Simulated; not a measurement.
Ba2N under changes of volume

One of the cells (35.028 Å³/atom); the others are scaled copies at fixed shape and fractional positions:

```
Ba N
1.0
     2.01450    1.16307    7.47500
    -2.01450    1.16307    7.47500
     0.00000   -2.32614    7.47500
Ba N
2 1
Cartesian
  0.0000 0.0000 16.4494
  0.0000 0.0000 5.9756
  0.0000 0.0000 0.0000
```

| Item | Value |
| --- | --- |
| Program | unnamed code |
| Functional | PBE |
| Potentials or basis | built-in PAW |
| Cutoff | 420 eV (not typed: the program's choice for these potentials) |
| k mesh | 8 × 8 × 8 |
| Occupations | fermi-dirac, width 0.05 eV |
| Spin | no spin polarisation |

| volume (Å³/atom) | energy over the lowest point (meV/atom) | pressure (GPa) | largest force (eV/Å) |
| --- | --- | --- | --- |
| 32.926 | 12.69 | 2.0 | 0.217 |
| 33.627 | ? | ? | ? |
| 34.327 | 1.27 | 0.6 | 0.016 |
| 35.028 | 0.00 | -0.1 | 0.122 |
| 35.729 | 1.35 | -0.6 | 0.221 |
| 36.429 | 5.11 | -1.2 | 0.315 |
| 37.130 | 11.11 | -1.7 | 0.402 |

What does the run at 33.627 Å³/atom give?

Energy over the lowest point 5.42 meV/atom; pressure 1.3 GPa; largest force 0.097 eV/Å.

Worked out: A Birch-Murnaghan fit of order 3 (a polynomial in V^(-2/3)) to the other rows has its minimum at 35.01 Å³/atom with B0 = V·E''(V) = 30 GPa and B' = 3.3 at fixed shape and positions, which overstates the stiffness. It gives 5.42 meV/atom at 33.627 Å³/atom, against the run's 5.42, and -dE/dV = 1.3 GPa, against 1.3.

Energies are extrapolated to zero smearing.

Cost: 7 timed runs behind this (PBE single point; inputs of 3 atoms) took 2.9 to 4.7 s of wall time each (median 3.3 s), on 2 threads of Arm Neoverse V2. Launch command: `dft run input.yaml --threads 2 --pin off --max-ram 5120MiB --backend cpu --events-out ev --progress --plain --runs-dir out`. The hosts were shared with other jobs. The program was a development build.
